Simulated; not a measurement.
ZnCdTe2 (R3m) from a database structure, relaxed with r2SCAN, was run in a plane-wave code under altered settings. All numbers are computed, without spin polarisation but where a row says otherwise.

```yaml
crystal:
  lattice:
    - [2.23565, 1.29076, 7.35671]
    - [-2.23565, 1.29076, 7.35671]
    - [0.00000, -2.58151, 7.35671]
  atoms:
    - { symbol: Zn, position: [0.50048, 0.50048, 0.50048] }
    - { symbol: Cd, position: [0.99844, 0.99844, 0.99844] }
    - { symbol: Te, position: [0.87043, 0.87043, 0.87043] }
    - { symbol: Te, position: [0.38065, 0.38065, 0.38065] }
```

The base run's other keys:
```yaml
kpoints:
  mp_grid: { grid: [4, 4, 4] }
hamiltonian:
  xc: hse06
scf:
  occupations: { method: fixed }
  n_extra_bands: 5
```

It takes 18 iterations with 2473 plane waves at 420 eV and 13 k points, and leaves a mean stress of +0.48 GPa. The gap over this mesh is 1.640 eV. It ran on 4 threads of Arm Neoverse N1, with other jobs on the host.

Outcomes, with energy and stress as changes against the base:

| setting | outcome | ΔF (meV/atom) | Δ mean stress (GPa) | gap on the mesh (eV) | iterations | wall time |
| --- | --- | --- | --- | --- | --- | --- |
| PBE hybrid, exx coeff 0.3, omega 0.1 1/Å | converged | – | -0.3 | 2.182 | 21 | 91 s |
| hamiltonian.xc: r2scan50 (cutoff then 500 eV) | converged | – | -1.2 | 3.982 | 24 | 2.5 min |
| hamiltonian.xc: wpbeh | converged | – | +0.1 | 1.525 | 19 | 87 s |
| PBE hybrid, exx coeff -0.2, omega 0.3 1/Å | refused | – | – | – | – | 0.04 s |
| basis.ecutwfc: 900 | cut off | – | – | – | 8 | 2.6 min |

A dash marks a value that wasn't obtained or can't be compared. «Cut off» means the job's short time limit, which needn't be the setting's fault. Stress is positive in compression. The base took 86 s.

- PBE hybrid, exx coeff 0.3, omega 0.1 1/Å. That is 30 % exact exchange, screened with ω = 0.1 1/Å, against HSE06's 25 % screened at 0.208 1/Å. The mean stress moves by -0.3 GPa and the gap on the mesh by +0.541 eV (to 2.182). Totals of different functionals aren't comparable. The program warns that on this mesh the truncation of the exchange isn't bounded, so part of the change can be an error of the mesh.
- hamiltonian.xc: r2scan50. The cutoff follows the functional, from 420 to 500 eV. The mean stress moves by -1.2 GPa and the gap on the mesh by +2.341 eV (to 3.982). It's another functional on the same cell, so totals aren't comparable.
- hamiltonian.xc: wpbeh. The mean stress moves by +0.1 GPa and the gap on the mesh by -0.115 eV (to 1.525). It's another functional on the same cell, so totals aren't comparable.
- PBE hybrid, exx coeff -0.2, omega 0.3 1/Å. The program doesn't start. Error: invalid value for `hamiltonian.xc.exx.coeff`: must be finite and in (0, 1]; got -0.2
- basis.ecutwfc: 900. The run had no result when its short time limit came, after 8 iterations (the base needs 18). Error: SIGTERM received: cancelled by the caller after 4 completed SCF iterations

No spin-orbit coupling is included; it can move band edges with weight on the heavy atoms by tenths of an eV.

The program warns that its thresholds are loose for a hybrid's stress.
